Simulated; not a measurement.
Input deck for the program, then the block of the output on the nuclei.

The cell is a Materials Project structure (computed, not necessarily an observed phase), taken as it stands.

```yaml
crystal:
  lattice:
    - [4.85981, -4.412319, 0.0]
    - [4.85981, 4.412319, 0.0]
    - [-1.647039, 0.0, 5.084086]
  atoms:
    - { symbol: Na, position: [0.299089, 0.700911, 0.25] }
    - { symbol: Na, position: [0.700911, 0.299089, 0.75] }
    - { symbol: Ga, position: [0.900036, 0.099964, 0.25] }
    - { symbol: Ga, position: [0.099964, 0.900036, 0.75] }
    - { symbol: Si, position: [0.199896, 0.381316, 0.730776] }
    - { symbol: Si, position: [0.800104, 0.618684, 0.269224] }
    - { symbol: Si, position: [0.618684, 0.800104, 0.769224] }
    - { symbol: Si, position: [0.381316, 0.199896, 0.230776] }
    - { symbol: O, position: [0.640058, 0.657106, 0.99227] }
    - { symbol: O, position: [0.342894, 0.359942, 0.50773] }
    - { symbol: O, position: [0.359942, 0.342894, 0.00773] }
    - { symbol: O, position: [0.657106, 0.640058, 0.49227] }
    - { symbol: O, position: [0.383526, 0.89828, 0.698428] }
    - { symbol: O, position: [0.10172, 0.616474, 0.801572] }
    - { symbol: O, position: [0.616474, 0.10172, 0.301572] }
    - { symbol: O, position: [0.89828, 0.383526, 0.198428] }
    - { symbol: O, position: [0.966389, 0.809605, 0.367119] }
    - { symbol: O, position: [0.190395, 0.033611, 0.132881] }
    - { symbol: O, position: [0.033611, 0.190395, 0.632881] }
    - { symbol: O, position: [0.809605, 0.966389, 0.867119] }
kpoints:
  mp_grid: { grid: [3, 3, 4] }
scf:
  occupations: { method: fermi_dirac, width: 0.02 }
hamiltonian:
  xc: r2scan
  pseudopotentials: { kind: paw }
output:
  forces: true
  stress: true
  populations: true
  efg:
    quadrupole_moments_barn: { Na: 0.104, Ga: 0.107, O: -0.02558 }
    contact_densities: true
```

```sh
dft run input.yaml --threads 1 --pin off --max-ram 2560MiB --backend cpu --events-out ev --progress --plain --runs-dir out
```

Of the output, the block on the nuclei alone is shown; the set-up, the SCF iterations, energies, forces and stress are cut. One atom of each set with nearly equal values is shown.

```
--- PAW observables at the nuclei: V_zz in 10²¹ V/m², potentials from the cell's mean, atoms counted from 1 ---
  atom   1  Na V_zz =    +1.257807   η = 0.1313   by run symmetry: allowed   C_q = +3.1630 MHz
            electrostatic potential = -981.237770 V   contact ρ = 5892.593909 e/Å³
  atom   3  Ga V_zz =    -1.321603   η = 0.2397   by run symmetry: allowed   C_q = -3.4193 MHz
            electrostatic potential = -4130.291704 V   contact ρ = 187203.845292 e/Å³
  atom   5  Si V_zz =    -3.043326   η = 0.2381   by run symmetry: allowed
            electrostatic potential = -1356.798038 V   contact ρ = 12780.578343 e/Å³
  atom   9  O  V_zz =    +9.115368   η = 0.1785   by run symmetry: allowed   C_q = -5.6381 MHz
            electrostatic potential = -621.689523 V   contact ρ = 2148.941077 e/Å³
  atom  13  O  V_zz =    +8.720460   η = 0.1348   by run symmetry: allowed   C_q = -5.3938 MHz
            electrostatic potential = -622.575901 V   contact ρ = 2150.051548 e/Å³
  atom  17  O  V_zz =    -6.656850   η = 0.6620   by run symmetry: allowed   C_q = +4.1174 MHz
            electrostatic potential = -621.862997 V   contact ρ = 2150.550542 e/Å³
```

Hardware: 1 thread of Arm Neoverse V1 (aarch64; 8 cores open to the job, memory cap 2.5 GiB, no GPU), a shared host with a load of 0.5 a core. Wall time 56 s, CPU time 56 s, peak memory 0.97 GiB.

At this cell the r2SCAN pressure is -7 GPa, so with r2SCAN the cell would shrink if it were relaxed. The entry's cell may itself be off. The largest force is 0.3 eV/Å, so the atoms aren't at the calculated equilibrium and relaxing them would move these values.
